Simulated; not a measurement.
Runs of the program on MgTe. It takes space group P6_3mc (No. 186, hexagonal). The conventional cell has a = 4.520 Å, b = 4.520 Å, c = 7.330 Å, α = 90.00°, β = 90.00°, γ = 120.00°. Around Te (site symmetry 3m) lie 4 Mg at 2.74 to 2.82 Å. Mg (site symmetry 3m) is surrounded by 4 Te at 2.74 to 2.82 Å.

```csv
task,level,spin,cell,k mesh,points for each segment of the path,gap on the mesh (eV),pressure (GPa),relaxed volume (Å³/atom),largest force (eV/Å)
band structure,PBEsol,off,as given,7 × 7 × 4,14,2.43,1.2,-,0.22
band structure,LDA,"SOC, no magnetisation",as given,5 × 5 × 3,14,2.08,-0.1,-,0.22
band structure,LDA,off,as given,7 × 7 × 4,14,(a),-0.1,-,0.22
relaxation of cell and atoms,LDA,off,relaxed,7 × 7 × 4,-,2.43,0.0,32.30,-
relaxation of cell and atoms,PBEsol,off,relaxed,7 × 7 × 4,-,2.38,0.0,(b),-
```

Alike in all rows: potentials or basis built-in PAW; cutoff (eV) 420; smearing fermi-dirac 0.05 eV.

Question: Fill in the values left out.

Answer: (a) 2.32; (b) 33.38.

Caveats: the PAW data sets come from PBE, with cores solved anew for the run's functional, which leaves a small shift of forces and pressure; spin-orbit coupling is left out, which moves the levels of the heavy elements (some runs); odd divisions of the mesh miss points on the zone boundary, where band edges often lie, so the gap on the mesh can be too wide (some runs); the plane-wave basis is chosen anew once the cell has moved, so the energies of steps on either side of that aren't comparable (some runs).

A k mesh can miss the band edges, and rows without SOC leave out spin-orbit coupling on Te.

Runs at the PBE level aren't shown here.

Wall-clock times with 4 atoms in the input: LDA band structure, 23 s; PBEsol band structure, 24 s; LDA cell relaxation, 25 s; PBEsol cell relaxation, 27 s; LDA band structure with spin-orbit coupling, 2.7 min. They ran on one thread of Intel Xeon at 2.3 GHz. Launch command: `dft run input.yaml --threads 1 --pin off --max-ram 3584MiB --backend cpu --events-out ev --progress --plain --runs-dir out`. This isn't a like-for-like benchmark. The hosts were shared, so the times are rough. The program was a development build.
